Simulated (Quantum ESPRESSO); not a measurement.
## ErC2 in Quantum ESPRESSO: convergence with density cutoff

Input of the first run (density cutoff 200 Ry); the others differ in this setting and in those tied to it:

Contents of pw.in:

```
&CONTROL
  calculation = 'scf'
  prefix = 'pwscf'
  outdir = './tmp'
  pseudo_dir = './pseudo'
  tprnfor = .true.
  tstress = .true.
  disk_io = 'nowf'
/
&SYSTEM
  ibrav = 0
  nat = 3
  ntyp = 2
  ecutwfc = 50
  ecutrho = 200
  nbnd = 25
  occupations = 'smearing'
  smearing = 'fd'
  degauss = 0.00367493
  nspin = 2
  starting_magnetization(1) = 0.1364
  starting_magnetization(2) = 0
/
&ELECTRONS
  conv_thr = 6d-10
  electron_maxstep = 120
  mixing_beta = 0.3
/
ATOMIC_SPECIES
Er   167.2590 Er.GGA_PBE-JTH.UPF
C     12.0110 C.GGA_PBE-JTH.UPF
CELL_PARAMETERS angstrom
  -1.8128580000    1.8128580000    3.0740880000
   1.8128580000   -1.8128580000    3.0740880000
   1.8128580000    1.8128580000   -3.0740880000
ATOMIC_POSITIONS crystal
Er     0.0000000000    0.0000000000    0.0000000000
C      0.3938530000    0.3938530000    0.0000000000
C      0.6061470000    0.6061470000    0.0000000000
K_POINTS automatic
8 8 8 0 0 0
```

Potentials or basis: JTH 2.0 PBE.

Run with:

```bash
$ OMP_NUM_THREADS=1 pw.x -in pw.in > pw.out
```

The cell comes from a database or a generator and needn't be the stable form of this composition.

Hardware: 1 thread of Arm Neoverse N1, on a shared host.

| density cutoff | energy less the tightest run, at zero smearing (meV/atom) | pressure (GPa) | largest force (eV/Å) | SCF cycles | CPU time (s) | peak memory (GiB) |
| --- | --- | --- | --- | --- | --- | --- |
| 200 Ry | -7.14 | 7.18 | 1.043 | 18 | 360 | 0.24 |
| 250 Ry | 2.37 | 6.16 | 1.019 | 19 | 390 | 0.28 |
| 300 Ry | -2.04 | 6.10 | 1.014 | 19 | 400 | 0.34 |
| 350 Ry | -2.62 | 6.39 | 1.010 | 19 | 400 | 0.4 |
| 400 Ry | -0.12 | 6.34 | 1.020 | 19 | 410 | 0.47 |
| 500 Ry | -0.29 | 6.17 | 1.020 | 19 | 440 | 0.6 |
| 600 Ry | -0.21 | 6.27 | 1.019 | 19 | 460 | 0.76 |
| 800 Ry | 0.00 | 6.19 | 1.018 | 19 | 510 | 1.1 |

Against the tightest run, the energy stays within 1 meV/atom from 400 Ry on; the pressure stays within 0.1 GPa from 500 Ry on; the largest force stays within 0.005 eV/Å from 400 Ry on. The tightest run that finished is the yardstick and may itself not be fully converged.

Caveat, for the tightest run too: the magnetic or orbital state may not be the lowest; forces of over 1 eV/Å show positions far from the minimum, so gaps and moduli don't describe the material at rest. The state reached can hang on the start; a lower one may exist.

Quantum ESPRESSO was version 7.5.
